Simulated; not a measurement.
# VO2 (Pnnm): notebook

Aim: see how the results for VO2 move with the level of theory and the settings. Levels: revPBE, BLYP. Tasks: band structure.

Everything below comes from runs of the program. Logs are shortened: lines on timing, memory, paths and dates and some standing lists are left out, and cuts for length are marked.

## Step 1: The structure

The structure is orthorhombic, space group Pnnm (No. 58). The conventional cell has a = 4.479 Å, b = 4.530 Å, c = 3.038 Å, α = 90.00°, β = 90.00°, γ = 90.00°. V (site symmetry 2/m) has 6 O at 1.91 to 1.99 Å as nearest neighbours. Around O (site symmetry m) lie 3 V at 1.91 to 1.99 Å.

The cell is a database's computed one.

## Step 2: Band structure, revPBE, collinear spin, ferromagnetic start

The input, input.yaml:

```yaml
crystal:
  lattice:
    - [4.478754, 0.0, 0.0]
    - [0.0, 4.529512, 0.0]
    - [0.0, 0.0, 3.03751]
  atoms:
    - { symbol: V, position: [0.5, 0.5, 0.0], spin: 2.0 }
    - { symbol: V, position: [0.0, 0.0, 0.5], spin: 2.0 }
    - { symbol: O, position: [0.790267, 0.191674, 0.0] }
    - { symbol: O, position: [0.209733, 0.808326, 0.0] }
    - { symbol: O, position: [0.709733, 0.691674, 0.5] }
    - { symbol: O, position: [0.290267, 0.308326, 0.5] }
hamiltonian:
  xc: revpbe
  pseudopotentials: { kind: paw }
magnetization:
  spin_polarized: true
kpoints:
  mp_grid: { grid: [6, 6, 9] }
  band_path:
    path:
      - [[0.0, 0.0, 0.0], [0.0, 0.0, 0.5], [0.5, 0.0, 0.5], [0.5, 0.0, 0.0], [0.0, 0.0, 0.0], [0.0, 0.5, 0.0], [0.0, 0.5, 0.5], [0.5, 0.5, 0.5], [0.5, 0.5, 0.0], [0.0, 0.5, 0.0]]
      - [[0.5, 0.0, 0.0], [0.5, 0.5, 0.0]]
      - [[0.0, 0.5, 0.5], [0.0, 0.0, 0.5]]
      - [[0.5, 0.0, 0.5], [0.5, 0.5, 0.5]]
    npoints: 14
scf:
  occupations: { method: fermi_dirac, width: 0.05 }
  n_extra_bands: 15
output:
  forces: true
  stress: true
  eigenvalues: true
  fatbands: true
```

Potentials or basis: built-in PAW.

The run is started by

```console
> dft run input.yaml --threads 2 --pin off --max-ram 5632MiB --backend cpu --events-out ev --progress --plain --runs-dir out
```

Standard output:

```text
Warning: RAYON_NUM_THREADS=2 ignored (pool sized by the plan → 2); use --threads N
scf.n_extra_bands = 15 over 25 filled bands (N_el = 50.0): the run solves 40 bands
Engine: dft, aarch64-unknown-linux-gnu
Pseudopotentials: kind: paw
Pseudopotential: V, paw, valence charge 13, recommended cutoff 420 eV (normal), V.paw
Pseudopotential: O, paw, valence charge 6, recommended cutoff 420 eV (normal), O.paw
Functional definition: revPBE
  parameter kappa = 1.245
  parameter beta = 0.06672455060314922
  exchange = pbe_x(kappa = kappa, mu = beta*pi^2/3)
  correlation = pbe_c(beta = beta)
Crystal: 6 atoms, lattice volume = 61.621 Å³
Basis set: ecut = 420 eV, 1203 PW (Γ), exchange–correlation on 60×64×48 points (8 copies of the dense FFT grid, shifted against one another)
Bands: 40, of which v1, the nominal top of the filled ones, is band 25 counted from 1 (24 counted from 0)
Symmetry: 8 space group operations
Space group: Pnnm (ITA 58), of the structure as read, at distance tolerance 3.9e-5 Å
Magnetic group: BNS 58.393 (UNI 491), of the structure as read, at distance tolerance 3.9e-5 Å
k-points: 80 of 324
Non-local potential: V, projectors of the file, l = 0: 3, l = 1: 2, l = 2: 3, l = 3: 1
Non-local potential: O, projectors of the file, l = 0: 2, l = 1: 2, l = 2: 1
PAW form: soft (Blöchl's): semilocal exchange-correlation on the pseudo side does not see the compensation charge
PAW frozen core: V, regenerated for the run's functional, and the local potential with it (the file was generated under x = pbe(κ = 0.804, μ = 0.2195149727645171), c = pbe(β = 0.06672455060314922))
PAW frozen core: O, regenerated for the run's functional, and the local potential with it (the file was generated under x = pbe(κ = 0.804, μ = 0.2195149727645171), c = pbe(β = 0.06672455060314922))
PAW one-centre angular grid: V, 590 points (default); XC on 64 Gauss nodes
PAW one-centre angular grid: O, 110 points (default); XC on 64 Gauss nodes
Initial density: superposition of atomic densities (chi_scale 0.1, normalization cell, long waves kept (reshape's long-wave potential 0.00 eV rms))
Starting moments: Σ|m| = 4 μB on 2 of 6 sites
Initial wavefunctions: pseudopotential atomic-orbital guess
Functional: x = revpbe(κ = 1.245, μ = 0.2195149727645171), c = pbe(β = 0.06672455060314922)
iter 1 solved again at ethr=2.73e-3 eV; its pass at ethr=3.10e-3 eV (dr2=1.36e0 eV) is discarded
SCF iter   1: F=—  HF=-8110.504507 eV  |F-HF|=—  |Δ(HF+E_count)|=         —  Δρ=4.94e-2 (↑4.30e-2 ↓4.94e-2)  dr2=1.36e0  dr2_m=8.57e-1  M=2.000 μB ∫|m|=2.528 μB  β_m=0.30  ethr=2.73e-3  ⟨swp⟩=1.6  Hψ=29973  notcnv=0
Mixer restart at iter 1: flushing history
preconditioner: auto → Kerker (q_TF=auto, 2.635 Å⁻¹)  [metal: Δε(μ)=0.020 eV  Ē_g=13.854 eV  σ=0.050 eV  W_gap=0.10  n_scr=18 (ndim 8)  ℏωp=27.6 eV  f_vac=0.000  D(μ)=5.22/eV (n_scr^D=62)]
spin=Collinear: Kerker preconditioning applied to the charge; magnetization (m = ρ↑ − ρ↓) channel mixes plain (no charge-response kernel on spin).
SCF iter   2: F=—  HF=-8109.869735 eV  |F-HF|=—  |Δ(HF+E_count)|=   6.35e-1  Δρ=3.69e-2 (↑2.71e-2 ↓3.69e-2)  dr2=7.04e-1  dr2_m=3.99e-1  M=2.000 μB ∫|m|=2.587 μB  β_m=0.58  ethr=2.73e-3  ⟨swp⟩=2.0  Hψ=8568  notcnv=0
SCF iter   3: F=—  HF=-8109.743211 eV  |F-HF|=—  |Δ(HF+E_count)|=   1.27e-1  Δρ=9.74e-3 (↑7.46e-3 ↓9.74e-3)  dr2=1.74e-1  dr2_m=1.28e-2  M=2.000 μB ∫|m|=2.642 μB  β_m=0.68  ethr=1.41e-3  ⟨swp⟩=3.0  Hψ=12454  notcnv=0
SCF iter   4: F=—  HF=-8109.729481 eV  |F-HF|=—  |Δ(HF+E_count)|=         —  Δρ=3.66e-3 (↑3.66e-3 ↓3.39e-3)  dr2=3.69e-2  dr2_m=3.82e-4  M=2.000 μB ∫|m|=2.639 μB  β_m=0.68  ethr=3.48e-4  ⟨swp⟩=2.5  Hψ=10224  notcnv=0  defer=648
Mixer restart at iter 4: flushing history
SCF iter   5: F=—  HF=-8109.741280 eV  |F-HF|=—  |Δ(HF+E_count)|=   1.18e-2  Δρ=2.02e-3 (↑2.02e-3 ↓1.95e-3)  dr2=1.41e-2  dr2_m=4.41e-5  M=2.000 μB ∫|m|=2.638 μB  β_m=0.84  ethr=7.38e-5  ⟨swp⟩=2.4  Hψ=9038  notcnv=0  defer=914
SCF iter   6: F=—  HF=-8109.750493 eV  |F-HF|=—  |Δ(HF+E_count)|=   9.21e-3  Δρ=8.61e-4 (↑8.61e-4 ↓6.73e-4)  dr2=1.74e-3  dr2_m=3.10e-5  M=2.000 μB ∫|m|=2.629 μB  β_m=0.85  ethr=2.81e-5  ⟨swp⟩=2.4  Hψ=8833  notcnv=0  defer=916
SCF iter   7: F=—  HF=-8109.751944 eV  |F-HF|=—  |Δ(HF+E_count)|=   1.45e-3  Δρ=2.29e-4 (↑2.29e-4 ↓2.02e-4)  dr2=1.02e-4  dr2_m=2.74e-6  M=2.000 μB ∫|m|=2.626 μB  β_m=0.92  ethr=3.47e-6  ⟨swp⟩=2.0  Hψ=9609  notcnv=0  defer=926
SCF iter   8: F=—  HF=-8109.752188 eV  |F-HF|=—  |Δ(HF+E_count)|=   2.43e-4  Δρ=8.56e-5 (↑8.56e-5 ↓6.67e-5)  dr2=1.12e-5  dr2_m=5.37e-7  M=2.000 μB ∫|m|=2.624 μB  β_m=0.96  ethr=2.04e-7  ⟨swp⟩=2.0  Hψ=9137  notcnv=0  defer=926
SCF iter   9: F=—  HF=-8109.752302 eV  |F-HF|=—  |Δ(HF+E_count)|=   1.15e-4  Δρ=3.87e-5 (↑3.87e-5 ↓2.49e-5)  dr2=1.77e-6  dr2_m=7.96e-8  M=2.000 μB ∫|m|=2.624 μB  β_m=0.98  ethr=2.25e-8  ⟨swp⟩=2.0  Hψ=10129  notcnv=0  defer=926
SCF iter  10: F=—  HF=-8109.752305 eV  |F-HF|=—  |Δ(HF+E_count)|=   2.56e-6  Δρ=8.92e-6 (↑8.92e-6 ↓6.48e-6)  dr2=1.32e-7  dr2_m=3.63e-9  M=2.000 μB ∫|m|=2.624 μB  β_m=0.99  ethr=3.55e-9  ⟨swp⟩=2.0  Hψ=10120  notcnv=0  defer=926
SCF iter  11: F=—  HF=-8109.752305 eV  |F-HF|=—  |Δ(HF+E_count)|=   1.09e-7  Δρ=3.22e-6 (↑3.22e-6 ↓2.05e-6)  dr2=1.36e-8  dr2_m=3.21e-10  M=2.000 μB ∫|m|=2.624 μB  β_m=0.96  ethr=2.64e-10  ⟨swp⟩=2.0  Hψ=9146  notcnv=0  defer=926
SCF iter  12: F=-8109.752305 eV  HF=-8109.752305 eV  |F-HF|=4.28e-8  |Δ(HF+E_count)|=   2.37e-8  Δρ=4.88e-6 (↑4.88e-6 ↓3.46e-6)  dr2=4.67e-8  dr2_m=3.14e-10  M=2.000 μB ∫|m|=2.624 μB  ethr=2.72e-11  ⟨swp⟩=6.0  Hψ=22980  notcnv=0
SCF 1 converged in 12 iterations: F = -8109.752305 eV  dr2 = 4.67e-8
NSCF: frozen V_eff on 172 k-points
SCF converged after 12 iterations
Magnetization: 2.0000 μB (26.0000 up, 24.0000 down)
Absolute magnetization: 2.6243 μB (∫|ρ↑−ρ↓|, with the PAW one-centre terms)
Spin contamination: 0.0544 ħ² per cell (⟨S²⟩ above its minimum at these occupations)
Per-site moments (μB) at R_I (Å): [(0.8670305751991269, 0.7870525019932968), (0.8670305751991267, 0.7870525019932968), (-0.07071224950538864, 0.7870525019932969), (-0.07071224950538871, 0.7870525019932968), (-0.0707122495053886, 0.7870525019932969), (-0.0707122495053887, 0.7870525019932968)]
Free energy (F): -8109.752305 eV
Harris-Foulkes:  -8109.752305 eV  (|F-HF|=4.28e-8)
Internal energy: -8109.708810 eV  (E = F + TS)
E sigma→0 (E₀):  -8109.730557 eV
Entropy (-TS):   -0.043495 eV (-7.249 meV/atom)
Fermi energy:    10.293561 eV
--- Per-component energies (eV) ---
  E_band       = -466.855079
  E_kinetic    = 1365.116691
  E_local      = -3584.010491  (includes V_loc(G=0)·N_el)
  E_nonlocal   = 87.738715
  E_hartree    = 1446.628202
  E_xc         = -555.335590
  E_vxc        = -704.963283  (∫ρ·V_xc dr)
  E_paw        = -2860.694287  (= ΣΔE_a)
  E_vpaw       = -524.009877  (= ΣTr[D̂ρ^β])
  E_aug_tail   = 0.010160  (compensation charges beyond the density's cutoff)
  E_ewald      = -4009.025648
  E_core_change = -0.136561  (= ΣΔE_core)
  E_smearing   = -0.043495  (= −TS)
  E_closure    = 0.000000  (closes the sum)
  Σ components = -8109.752305   (vs F -8109.752305, Δ=0.00e0)
--- Forces (eV/Å), atoms counted from 1 ---
  atom   1  V     -0.00000000     0.00000000     0.00000000
  atom   2  V      0.00000000     0.00000000     0.00000000
  atom   3  O      0.23043484    -0.11793085    -0.00000000
  atom   4  O     -0.23043484     0.11793085     0.00000000
  atom   5  O     -0.23043484    -0.11793085     0.00000000
  atom   6  O      0.23043484     0.11793085    -0.00000000
  max |Σ_I F_I| component: 2.78e-17 eV/Å
--- Stress (GPa, compression-positive) ---
        0.945421      -0.000000       0.000000
       -0.000000       1.613557       0.000000
        0.000000       0.000000     -16.045067
  P = ⅓ Tr σ = -4.4954 GPa (-44.954 kbar)
--- Band table (eV; the first three rows and the last of 160) ---
  k-point 0 ↑: bands = ["-55.7852", "-55.7769", "-29.5578", "-29.5550", "-29.4986", "-29.4772", "-29.4745", "-29.4731", "-9.3229", "-7.9331", "-7.4532", "-7.4417", "3.0341", "3.5884", "4.0911", "5.1476", "5.1713", "6.3974", "6.6267", "6.6783", "8.3345", "8.7514", "8.7667", "9.1874", "9.5421", "9.7953", "9.9522", "9.9616", "9.9874", "12.0806", "12.2798", "14.1488", "14.1513", "15.4503", "17.0706", "20.3015", "20.4587", "23.5740", "24.4773", "25.2852"]
  k-point 1 ↑: bands = ["-55.7833", "-55.7754", "-29.5535", "-29.5506", "-29.5193", "-29.4993", "-29.4733", "-29.4718", "-9.2227", "-7.9017", "-7.4826", "-7.4717", "3.1824", "3.6847", "4.2211", "5.0196", "5.0781", "6.3421", "6.6344", "6.8202", "7.7676", "8.3540", "8.3956", "9.0784", "9.8271", "9.8844", "9.9834", "10.2772", "10.2955", "12.0896", "12.3661", "13.9583", "13.9630", "15.3147", "17.4025", "20.7681", "20.9129", "23.6234", "24.4768", "25.4074"]
  k-point 2 ↑: bands = ["-55.7783", "-55.7719", "-29.5712", "-29.5552", "-29.5424", "-29.5396", "-29.4703", "-29.4686", "-8.9483", "-7.8385", "-7.5570", "-7.5479", "3.5775", "3.9267", "4.6032", "4.8775", "4.9758", "5.6565", "6.8053", "7.0529", "7.1474", "7.6677", "7.7143", "8.5998", "10.0179", "10.0843", "10.2448", "10.7923", "10.8003", "11.9099", "12.7021", "13.5987", "13.6170", "14.8405", "18.3510", "21.8902", "21.9906", "23.5771", "24.4749", "25.7189"]
  k-point 79 ↓: bands = ["-54.6015", "-54.6015", "-28.4958", "-28.4958", "-28.4696", "-28.4696", "-28.2360", "-28.2360", "-8.0122", "-8.0122", "-7.9214", "-7.9214", "4.1599", "4.1599", "4.2577", "4.2577", "5.5757", "5.5757", "6.4327", "6.4327", "7.6432", "7.6432", "8.3873", "8.3873", "11.6147", "11.6147", "11.9146", "11.9146", "11.9478", "11.9478", "13.8063", "13.8063", "14.5059", "14.5059", "21.2541", "21.2541", "23.3709", "23.3709", "24.2037", "24.2037"]
```

Run time: 56 s. Hardware: 2 threads of Arm Neoverse N1, shared host; peak memory 0.58 GiB.

Results:

| Property | Result |
| --- | --- |
| Free energy | -8109.7523 eV |
| Pressure | -4.5 GPa |
| Largest force | 0.259 eV/Å |
| Band gap on the k mesh | none (metal or under the smearing width) |
| Net moment | 2.00 μB per cell |
| Absolute moment | 2.62 μB per cell |
| Site moments | V +0.87; O -0.07 μB |

Forces in eV/Å, atoms in the order of the input:
```
V    0.000  0.000  0.000
V    0.000  0.000  0.000
O    0.230 -0.118  0.000
O   -0.230  0.118  0.000
O   -0.230 -0.118  0.000
O    0.230  0.118  0.000
```

Caveat: the pressure holds a Pulay correction of +0.7 GPa for the finite cutoff; semilocal functionals often make such compounds metallic where correlation or magnetic order opens a gap, which also shifts bond lengths; the PAW data sets come from PBE, with cores solved anew for the run's functional, which leaves a small shift of forces and pressure. With open d or f shells a metallic result of revPBE can be an artefact of self-interaction; +U or a hybrid may open a gap.

## Step 3: Band structure, BLYP, collinear spin, ferromagnetic start

Changes to input.yaml since step 2:

```diff
@@ -13,3 +13,3 @@
 hamiltonian:
-  xc: revpbe
+  xc: blyp
   pseudopotentials: { kind: paw }
@@ -34 +34,5 @@
   fatbands: true
+  write_density: true
+  write_potential: true
+  elf: true
+  volumetric_format: npy
```

Potentials or basis: built-in PAW.

The run is started by

```console
> dft run input.yaml --threads 2 --pin off --max-ram 5632MiB --backend cpu --events-out ev --progress --plain --runs-dir out
```

Run time: 57 s. Hardware: 2 threads of Arm Neoverse N1, shared host; peak memory 0.58 GiB.

The run converged. Its results:

```yaml
Free_energy: -8119.9958 eV
Pressure: -2.2 GPa
Largest_force: 0.234 eV/Å
Band_gap_on_the_k_mesh: none (metal or under the smearing width)
Net_moment: 2.00 μB per cell
Absolute_moment: 2.48 μB per cell
Site_moments: V +0.85; O -0.05 μB
```

Forces in eV/Å, atoms in the order of the input:
```
V    0.000  0.000  0.000
V    0.000  0.000  0.000
O    0.211 -0.103  0.000
O   -0.211  0.103  0.000
O   -0.211 -0.103  0.000
O    0.211  0.103  0.000
```

Stress tensor (GPa, compression positive):
```
  2.99   0.00   0.00
  0.00   3.69   0.00
  0.00   0.00 -13.24
```

Levels at the corners of the path, in eV from the Fermi level:
Spin up:
| point | band 23 | band 24 | band 25 | band 26 | band 27 | band 28 | band 29 | band 30 |
| --- | --- | --- | --- | --- | --- | --- | --- | --- |
| Γ | -1.56 | -1.13 | -0.74 | -0.48 | -0.33 | -0.30 | -0.29 | 1.79 |
| X | -2.63 | -2.63 | 0.06 | 0.06 | 0.69 | 0.69 | 1.15 | 1.15 |
| S | -2.06 | -2.06 | -0.52 | -0.52 | 0.07 | 0.07 | 1.34 | 1.34 |
| Y | -1.76 | -1.76 | -0.15 | -0.15 | 0.39 | 0.39 | 0.95 | 0.95 |
| Γ | -1.56 | -1.13 | -0.74 | -0.48 | -0.33 | -0.30 | -0.29 | 1.79 |
| Z | -1.86 | -1.86 | -0.16 | -0.16 | 0.40 | 0.40 | 0.94 | 0.94 |
| U | -2.22 | -2.22 | -0.56 | -0.56 | 0.06 | 0.06 | 1.44 | 1.44 |
| R | -1.77 | -1.77 | 0.08 | 0.08 | 0.38 | 0.38 | 0.57 | 0.57 |
| T | -2.39 | -2.39 | -0.72 | -0.72 | -0.28 | -0.28 | 1.33 | 1.33 |
| Z | -1.86 | -1.86 | -0.16 | -0.16 | 0.40 | 0.40 | 0.94 | 0.94 |
| Y | -1.76 | -1.76 | -0.15 | -0.15 | 0.39 | 0.39 | 0.95 | 0.95 |
| T | -2.39 | -2.39 | -0.72 | -0.72 | -0.28 | -0.28 | 1.33 | 1.33 |
| U | -2.22 | -2.22 | -0.56 | -0.56 | 0.06 | 0.06 | 1.44 | 1.44 |
| X | -2.63 | -2.63 | 0.06 | 0.06 | 0.69 | 0.69 | 1.15 | 1.15 |
| S | -2.06 | -2.06 | -0.52 | -0.52 | 0.07 | 0.07 | 1.34 | 1.34 |
| R | -1.77 | -1.77 | 0.08 | 0.08 | 0.38 | 0.38 | 0.57 | 0.57 |
Spin down:
| point | band 22 | band 23 | band 24 | band 25 | band 26 | band 27 |
| --- | --- | --- | --- | --- | --- | --- |
| Γ | -1.68 | -1.67 | -1.26 | 0.57 | 0.71 | 0.73 |
| X | -3.78 | -2.66 | -2.66 | 1.46 | 1.46 | 1.52 |
| S | -3.29 | -2.19 | -2.19 | 0.52 | 0.52 | 1.49 |
| Y | -3.19 | -1.89 | -1.89 | 1.12 | 1.12 | 1.44 |
| Γ | -1.68 | -1.67 | -1.26 | 0.57 | 0.71 | 0.73 |
| Z | -3.22 | -1.99 | -1.99 | 1.11 | 1.11 | 1.45 |
| U | -3.13 | -2.34 | -2.34 | 0.46 | 0.46 | 1.49 |
| R | -2.63 | -1.86 | -1.86 | 1.18 | 1.18 | 1.51 |
| T | -2.82 | -2.45 | -2.45 | 0.56 | 0.56 | 0.84 |
| Z | -3.22 | -1.99 | -1.99 | 1.11 | 1.11 | 1.45 |
| Y | -3.19 | -1.89 | -1.89 | 1.12 | 1.12 | 1.44 |
| T | -2.82 | -2.45 | -2.45 | 0.56 | 0.56 | 0.84 |
| U | -3.13 | -2.34 | -2.34 | 0.46 | 0.46 | 1.49 |
| X | -3.78 | -2.66 | -2.66 | 1.46 | 1.46 | 1.52 |
| S | -3.29 | -2.19 | -2.19 | 0.52 | 0.52 | 1.49 |
| R | -2.63 | -1.86 | -1.86 | 1.18 | 1.18 | 1.51 |

Caveat: the pressure holds a Pulay correction of +1.0 GPa for the finite cutoff; semilocal functionals often make such compounds metallic where correlation or magnetic order opens a gap, which also shifts bond lengths; the PAW data sets come from PBE, with cores solved anew for the run's functional, which leaves a small shift of forces and pressure.
